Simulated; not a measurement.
Runs of the program on LaTe. Symmetry: Fm-3m, No. 225, cubic system. Conventional cell: a = 6.436 Å, b = 6.436 Å, c = 6.436 Å, α = 90.00°, β = 90.00°, γ = 90.00°. Around La (site symmetry m-3m) lie 6 Te at 3.22 Å. Around Te (site symmetry m-3m) lie 6 La at 3.22 Å.

```tsv
task	level	cell	k mesh	cutoff (eV)	mesh quality	gap on the mesh (eV)	pressure (GPa)
projected density of states	PBE0	as given	4 × 4 × 4	420	coarse	none	0.5
projected density of states	LDA	as given	4 × 4 × 4	420	coarse	none	(a)
projected density of states	r2SCAN0	as given	4 × 4 × 4	500	coarse	none	1.0
relaxation of cell and atoms	PBEsol+D4	relaxed	7 × 7 × 7	420	not flagged	none	0.0
projected density of states	PBEsol	as given	4 × 4 × 4	420	coarse	none	-1.3
```

Alike in all rows: potentials or basis built-in PAW; no spin polarisation; smearing fermi-dirac 0.05 eV.

**Question.** Fill in the values left out.

**Answer.** (a) -2.6.

Caveats: some runs use coarse meshes; the PAW data sets come from PBE, with cores solved anew for the run's functional, which leaves a small shift of forces and pressure; the density of states is complete only up to the lowest level of the last band computed (some runs); the magnetic or orbital state may not be the lowest (some runs); the thresholds are loose for stress (some runs); the plane-wave basis is chosen anew once the cell has moved, so the energies of steps on either side of that aren't comparable (some runs); pairwise dispersion overbinds metals, which lowers pressure and volume (some runs).

A k mesh can miss the band edges, and the runs leave out spin-orbit coupling on La, Te.

A gap of «none» marks a metal or a gap under the smearing width.

Timing: 5 timed runs behind this (inputs of 2 atoms) took 1.3 to 29 s of wall time each (median 5.8 s), on 2 threads of AMD EPYC 7R43 (Zen 3). For example: PBEsol+D4 cell relaxation, 5.8 s. Launch command: `dft run input.yaml --threads 2 --pin off --max-ram 5632MiB --backend cpu --events-out ev --progress --plain --runs-dir out`. The hosts were shared with other jobs. The program was a development build.
